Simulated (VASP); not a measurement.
# BP (P6_3mc) in VASP: density of states with PBE

Aim: the density of states of BP with PBE.

Everything below comes from runs of VASP 6.6.1. Logs are shortened: lines on timing, memory, paths and dates and some standing lists are left out, and cuts for length are marked.

### 1 Starting point

Symmetry: P6_3mc, No. 186, hexagonal system. Conventional cell: a = 3.200 Å, b = 3.200 Å, c = 5.306 Å, α = 90.00°, β = 90.00°, γ = 120.00°. B (site symmetry 3m) has 4 P at 1.96 to 1.99 Å as nearest neighbours. P (site symmetry 3m) has 4 B at 1.96 to 1.99 Å as nearest neighbours.

Measurements of this composition are mostly on another form, of space group No. 216.

### 2 Density of states, PBE

File POSCAR:

```
BP
1.0
    3.1997435210      0.0000000000      0.0000000000
   -1.5998717605      2.7710591747      0.0000000000
    0.0000000000      0.0000000000      5.3056159549
B P
2 2
Direct
    0.6666666667      0.3333333333      0.5003791149
    0.3333333333      0.6666666667      0.0003791149
    0.6666666667      0.3333333333      0.8746208851
    0.3333333333      0.6666666667      0.3746208851
```

File INCAR.step1:

```
SYSTEM = BP
PREC     = Accurate       ! precision mode
ENCUT    = 520            ! plane-wave cutoff, eV
EDIFF    = 1E-7           ! SCF threshold, eV
ISMEAR   = 0              ! smearing method
SIGMA    = 0.02           ! smearing width, eV
LREAL    = .False.        ! projectors in reciprocal space
LASPH    = .True.         ! aspherical terms in the spheres
NELM     = 100            ! most SCF steps
ALGO     = Normal         ! electronic algorithm
ISIF     = 2              ! what is computed and relaxed
LWAVE    = .False.        ! write WAVECAR
LCHARG   = .True.         ! write CHGCAR
GGA      = PE             ! functional
NBANDS   = 16             ! bands
```

File KPOINTS.step1:

```
regular mesh
0
Gamma
  12 12 6
  0 0 0
```

File INCAR.step2:

```
SYSTEM = BP
PREC     = Accurate       ! precision mode
ENCUT    = 520            ! plane-wave cutoff, eV
EDIFF    = 1E-7           ! SCF threshold, eV
ISMEAR   = -5             ! smearing method
SIGMA    = 0.02           ! smearing width, eV
LREAL    = .False.        ! projectors in reciprocal space
LASPH    = .True.         ! aspherical terms in the spheres
NELM     = 100            ! most SCF steps
ALGO     = Normal         ! electronic algorithm
ISIF     = 2              ! what is computed and relaxed
LWAVE    = .False.        ! write WAVECAR
LCHARG   = .False.        ! write CHGCAR
GGA      = PE             ! functional
LORBIT   = 11             ! projections on sites
NBANDS   = 16             ! bands
NEDOS    = 2001           ! points of the DOS
ICHARG   = 11             ! starting density
```

File KPOINTS.step2:

```
regular mesh
0
Gamma
  18 18 9
  0 0 0
```

Potentials or basis: VASP PAW PBE potentials, release 64 (B, P).

On the command line:

```sh
$ cat potpaw_PBE.64/B/POTCAR potpaw_PBE.64/P/POTCAR > POTCAR
$ cp INCAR.step1 INCAR
$ cp KPOINTS.step1 KPOINTS
$ mpirun -np 1 vasp_std > vasp.out
$ cp INCAR.step2 INCAR
$ cp KPOINTS.step2 KPOINTS
$ mpirun -np 1 vasp_std > vasp.out
```

OUTCAR:

```text
SYSTEM = BP
   PREC = Accurate
   ENCUT = 520
   EDIFF = 1E-7
   ISMEAR = -5
   LREAL = .False.
   LASPH = .True.
   NELM = 100
   ISIF = 2
   GGA = PE
   LORBIT = 11
   ICHARG = 11

 ion  position               nearest neighbor table
   1  0.667  0.333  0.500-   4 1.96   4 1.96   4 1.96   3 1.99
   2  0.333  0.667  0.000-   3 1.96   3 1.96   3 1.96   4 1.99
   3  0.667  0.333  0.875-   2 1.96   2 1.96   2 1.96   1 1.99
   4  0.333  0.667  0.375-   1 1.96   1 1.96   1 1.96   2 1.99

  LATTYP: Found a hexagonal cell.
 ALAT       =     3.1997435210
 C/A-ratio  =     1.6581378851

  Lattice vectors:

 A1 = (   3.1997435210,   0.0000000000,   0.0000000000)
 A2 = (  -1.5998717605,   2.7710591747,   0.0000000000)
 A3 = (   0.0000000000,   0.0000000000,   5.3056159549)

Analysis of symmetry for initial positions (statically):
=====================================================================
 Subroutine PRICEL returns:
 Original cell was already a primitive cell.

 Routine SETGRP: Setting up the symmetry group for a
 hexagonal supercell.

 Subroutine GETGRP returns: Found 12 space group operations
 (whereof  6 operations were pure point group operations)
 out of a pool of 24 trial point group operations.

The static configuration has the point symmetry C_3v.
 The point group associated with its full space group is C_6v.

Analysis of symmetry for dynamics (positions and initial velocities):
=====================================================================
 Subroutine PRICEL returns:
 Original cell was already a primitive cell.

 Routine SETGRP: Setting up the symmetry group for a
 hexagonal supercell.

 Subroutine GETGRP returns: Found 12 space group operations
 (whereof  6 operations were pure point group operations)
 out of a pool of 24 trial point group operations.

The dynamic configuration has the point symmetry C_3v.
 The point group associated with its full space group is C_6v.

 Subroutine INISYM returns: Found 12 space group operations
 (whereof  6 operations are pure point group operations),
 and found     1 'primitive' translations

----------------------------------------------------------------------------------------

                                     Primitive cell

  volume of cell :      47.0432

  direct lattice vectors                    reciprocal lattice vectors
     3.199743521  0.000000000  0.000000000     0.312525049  0.180436421  0.000000000
    -1.599871760  2.771059175  0.000000000     0.000000000  0.360872842  0.000000000
     0.000000000  0.000000000  5.305615955     0.000000000  0.000000000  0.188479530

  length of vectors
     3.199743521  3.199743521  5.305615955     0.360872842  0.360872842  0.188479530

  position of ions in fractional coordinates (direct lattice)
     0.666666667  0.333333333  0.500379115
     0.333333333  0.666666667  0.000379115
     0.666666667  0.333333333  0.874620885
     0.333333333  0.666666667  0.374620885

  ion indices of the primitive-cell ions
   primitive index   ion index
                 1           1
                 2           2
                 3           3
                 4           4

----------------------------------------------------------------------------------------

 KPOINTS: regular mesh

Automatic generation of k-mesh.
 Grid dimensions read from file:
 generate k-points for:   18   18    9

 Generating k-lattice:

  Cartesian coordinates                     Fractional coordinates (reciprocal lattice)
     0.017362503  0.010024246  0.000000000     0.055555556 -0.000000000  0.000000000
     0.000000000  0.020048491  0.000000000     0.000000000  0.055555556  0.000000000
     0.000000000  0.000000000  0.020942170     0.000000000  0.000000000  0.111111111

  Length of vectors
     0.020048491  0.020048491  0.020942170

  Shift w.r.t. Gamma in fractional coordinates (k-lattice)
     0.000000000  0.000000000  0.000000000

 TETIRR: Found   2805 inequivalent tetrahedra from    17496

 Subroutine IBZKPT returns following result:
 ===========================================

 Found    185 irreducible k-points:

 Following reciprocal coordinates:
            Coordinates               Weight
  0.000000  0.000000  0.000000      1.000000
  0.055556  0.000000  0.000000      6.000000
  0.111111  0.000000  0.000000      6.000000
  0.166667 -0.000000  0.000000      6.000000
  0.222222 -0.000000  0.000000      6.000000
  0.277778  0.000000  0.000000      6.000000
[... 16 lines left out ...]
  0.333333  0.111111  0.000000     12.000000
  0.388889  0.111111  0.000000     12.000000
 [... further k-points ...]
   k-points           NKPTS =    185   k-points in BZ     NKDIM =    185   number of bands    NBANDS=     16
   number of dos      NEDOS =   2001   number of ions     NIONS =      4
   total plane-waves  NPLWV =  23040
   dimension x,y,z NGX =    24 NGY =   24 NGZ =   40
   dimension x,y,z NGXF=    48 NGYF=   48 NGZF=   80
   ions per type =               2   2
   NGX,Y,Z   is equivalent  to a cutoff of  12.47, 12.47, 12.53 a.u.
   NGXF,Y,Z  is equivalent  to a cutoff of  24.94, 24.94, 25.07 a.u.
 SYSTEM =  BP
   PREC   = accura    normal or accurate (medium, high low for compatibility)
   ISTART =      0    job   : 0-new  1-cont  2-samecut
   ICHARG =     11    charge: 1-file 2-atom 10-const
   ISPIN  =      1    spin polarized calculation?
   LNONCOLLINEAR =      F non collinear calculations
   LSORBIT =      F    spin-orbit coupling
   LASPH  =      T    aspherical Exc in radial PAW
   ENCUT  =  520.0 eV  38.22 Ry    6.18 a.u.   5.95  5.95  9.86*2*pi/ulx,y,z
   NELM   =    100;   NELMIN=  2; NELMDL=  0     # of ELM steps
   EDIFF  = 0.1E-06   stopping-criterion for ELM
   LREAL  =      F    real-space projection
   EDIFFG = 0.1E-05   stopping-criterion for IOM
   NSW    =      0    number of steps for IOM
   IBRION =     -1    ionic relax: 0-MD 1-quasi-New 2-CG
   NFREE  =      0    steps in history (QN), initial steepest desc. (CG)
   ISIF   =      2    stress and relaxation
   ISYM   =      2    0-nonsym 1-usesym 2-fastsym
   POTIM  = 0.5000    time-step for ionic-motion
   TEBEG  =    0.0;   TEEND  =   0.0 temperature during run
   PSTRESS=    0.0 pullay stress
   NELECT =      16.0000    total number of electrons
   NUPDOWN=      -1.0000    fix difference up-down
   EMIN   =  10.00;   EMAX   =-10.00  energy-range for DOS
   EFERMI =   0.00;   METHOD = LEGACY
   ISMEAR =    -5;   SIGMA  =   0.02  broadening in eV -4-tet -1-fermi 0-gaus
   EFERMI_NEDOS =   21; number of points for ismear=-14 and -15
   IALGO  =     38    algorithm
   IMIX   =      4    mixing-type and parameters
     AMIX     =   0.40;   BMIX     =  1.00
     AMIX_MAG =   1.60;   BMIX_MAG =  1.00
  volume/ion in A,a.u.               =      11.76        79.37
  Fermi-wavevector in a.u.,A,eV,Ry     =   1.142745  2.159474 17.767379  1.305866
  Thomas-Fermi vector in A             =   2.279442
   LORBIT       =     11    0 simple, 1 ext, 2 COOP (PROOUT), +10 PAW based schemes
   GGA     = PE    functional components
   LHFCALC =     F    Hartree Fock is set to
   AEXX    =    0.0000 exact exchange contribution
   IVDW    =     0    specifies the selected vdW correction
   LEPSILON=     F    determine dielectric tensor
   LRPA    =     F    only Hartree local field effects (RPA)
 non-spin polarized calculation
 Fermi weights with tetrahedron method with Bloechl corrections
  energy-cutoff  :      520.00
  volume of cell :       47.04
 maximum number of plane-waves:      1290
 NGX is ok and might be reduce to    24

 number of electron      16.0000001 magnetization

 Free energy of the ion-electron system (eV)
  ---------------------------------------------------
  ext. energy  EPLUGINS =         0.00000000
  ---------------------------------------------------
  free energy    TOTEN  =       -25.81848800 eV

  energy without entropy =      -25.81848800  energy(sigma->0) =      -25.81848800

 E-fermi :   7.6645     XC(G=0): -10.8747

 val. band max:        7.6529357133   @ k =   0.0000   0.0000   0.0000
 cond. band min:       8.7228343901   @ k =   0.3333   0.3333   0.0000
 fundamental gap:      1.0698986767
 Fermi energy:         7.6645154123

 k-point     1 :       0.0000    0.0000    0.0000
  band No.  band energies     occupation
      1      -8.0618      2.00000
      2      -4.8557      2.00000
      3      -1.6462      2.00000
      4       5.5468      2.00000
      5       5.5468      2.00000
      6       7.2235      2.00000
[... 8 lines left out ...]
     15      15.2670      0.00000
     16      16.9440      0.00000

 k-point     2 :       0.0556    0.0000    0.0000
  band No.  band energies     occupation
      1      -8.0122      2.00000
      2      -4.8095      2.00000
      3      -1.6037      2.00000
      4       5.1941      2.00000
      5       5.4319      2.00000
      6       7.1456      2.00000
[... 8 lines left out ...]
     15      15.4443      0.00000
     16      16.4829      0.00000

 k-point     3 :       0.1111    0.0000    0.0000
  band No.  band energies     occupation
      1      -7.8636      2.00000
      2      -4.6719      2.00000
      3      -1.4781      2.00000
      4       4.3419      2.00000
      5       5.1372      2.00000
      6       6.6480      2.00000
[... 8 lines left out ...]
     15      15.6592      0.00000
     16      15.9812      0.00000

 k-point     4 :       0.1667   -0.0000    0.0000
  band No.  band energies     occupation
      1      -7.6176      2.00000
      2      -4.4469      2.00000
      3      -1.2766      2.00000
      4       3.2868      2.00000
      5       4.7578      2.00000
      6       5.6919      2.00000
[... 8 lines left out ...]
     15      14.9996      0.00000
     16      16.6152      0.00000
[... 324 lines left out ...]
 k-point    22 :       0.2778    0.1111    0.0000
  band No.  band energies     occupation
      1      -6.1998      2.00000
      2      -3.3065      2.00000
      3      -0.6797      2.00000
      4       0.8192      2.00000
      5       2.5038      2.00000
      6       2.9059      2.00000
[... 8 lines left out ...]
     15      16.9991      0.00000
     16      17.1855      0.00000

 k-point    23 :       0.3333    0.1111    0.0000
  band No.  band energies     occupation
      1      -5.6393      2.00000
      2      -3.0985      2.00000
      3      -0.9290      2.00000
      4       0.8991      2.00000
      5       1.6513      2.00000
      6       2.6392      2.00000
[... 8 lines left out ...]
     15      16.7379      0.00000
     16      17.2169      0.00000

 k-point    24 :       0.3889    0.1111    0.0000
  band No.  band energies     occupation
      1      -5.0902      2.00000
      2      -3.2321      2.00000
      3      -0.9350      2.00000
      4       0.8446      2.00000
      5       1.2237      2.00000
      6       2.5480      2.00000
[... 8 lines left out ...]
     15      17.1041      0.00000
     16      17.8788      0.00000

 [... further k-points ...]

------------------------ aborting loop because EDIFF is reached ----------------------------------------

  FORCE on cell =-STRESS in cart. coord.  units (eV):
  Direction    XX          YY          ZZ          XY          YZ          ZX
  --------------------------------------------------------------------------------------
  -------------------------------------------------------------------------------------
  Total       -0.0668213     -0.0668213     -0.0690738      0.0000000     -0.0000000      0.0000000
  in kB       -2.2757708     -2.2757708     -2.3524870      0.0000000     -0.0000000      0.0000000
  external PRESSURE =      -2.3013429 kB  Pullay stress =       0.0000000 kB

 VOLUME and BASIS-vectors are now :
 -----------------------------------------------------------------------------
  energy-cutoff  :      520.00
  volume of cell :       47.04
      direct lattice vectors                 reciprocal lattice vectors
     3.199743521  0.000000000  0.000000000     0.312525049  0.180436421  0.000000000
    -1.599871760  2.771059175  0.000000000     0.000000000  0.360872842  0.000000000
     0.000000000  0.000000000  5.305615955     0.000000000  0.000000000  0.188479530

 POSITION                                       TOTAL-FORCE (eV/Angst)
 -----------------------------------------------------------------------------------
      1.59987      0.92369      2.65482        -0.000000     -0.000000     -0.001110
     -0.00000      1.84737      0.00201         0.000000      0.000000     -0.001110
      1.59987      0.92369      4.64040        -0.000000      0.000000      0.001110
     -0.00000      1.84737      1.98759         0.000000     -0.000000      0.001110
 -----------------------------------------------------------------------------------
    total drift:                               -0.000000      0.000000     -0.000091

  FREE ENERGIE OF THE ION-ELECTRON SYSTEM (eV)
  ---------------------------------------------------
  free  energy   TOTEN  =       -25.8184880002 eV

  energy  without entropy=      -25.8184880002  energy(sigma->0) =      -25.81848800

 total charge

# of ion       s       p       d       tot
------------------------------------------
    1        0.666   1.267   0.000   1.932
    2        0.666   1.267   0.000   1.932
    3        0.993   1.570   0.000   2.563
    4        0.993   1.570   0.000   2.563
--------------------------------------------------
tot          3.317   5.674   0.000   8.991
```

Wall time 41 s (1 thread of Intel Xeon 6975P-C (Granite Rapids), shared host); peak memory 0.22 GiB.

What came out:

```yaml
Valence_electrons_inside_the_program's_atomic_spheres: B 1.93; P 2.56
```

States per cell in windows of 1 eV (zero at the valence-band top; states under -8 eV left out):
```tsv
from (eV)	total	P3_p	P4_p	B1_p	B2_p	B1_s	B2_s
-8.0	0.95	0.09	0.09	0.04	0.04	0.08	0.08
-7.0	1.29	0.15	0.15	0.10	0.10	0.06	0.06
-6.0	1.40	0.17	0.17	0.13	0.13	0.04	0.04
-5.0	1.77	0.23	0.23	0.19	0.19	0.03	0.03
-4.0	2.16	0.30	0.30	0.26	0.26	0.02	0.02
-3.0	1.99	0.30	0.30	0.27	0.27	0.01	0.01
-2.0	0.73	0.11	0.11	0.11	0.11	0.00	0.00
-1.0	0.19	0.03	0.03	0.03	0.03	0.00	0.00
0.0	0.00	0.00	0.00	0.00	0.00	0.00	0.00
1.0	0.39	0.01	0.01	0.02	0.02	0.01	0.01
2.0	1.59	0.07	0.07	0.09	0.09	0.06	0.06
3.0	2.34	0.12	0.12	0.17	0.17	0.06	0.06
4.0	2.01	0.14	0.14	0.15	0.15	0.04	0.04
5.0	1.96	0.15	0.15	0.15	0.15	0.05	0.05
6.0	1.91	0.16	0.16	0.16	0.16	0.05	0.05
7.0	1.42	0.11	0.11	0.11	0.11	0.04	0.04
```
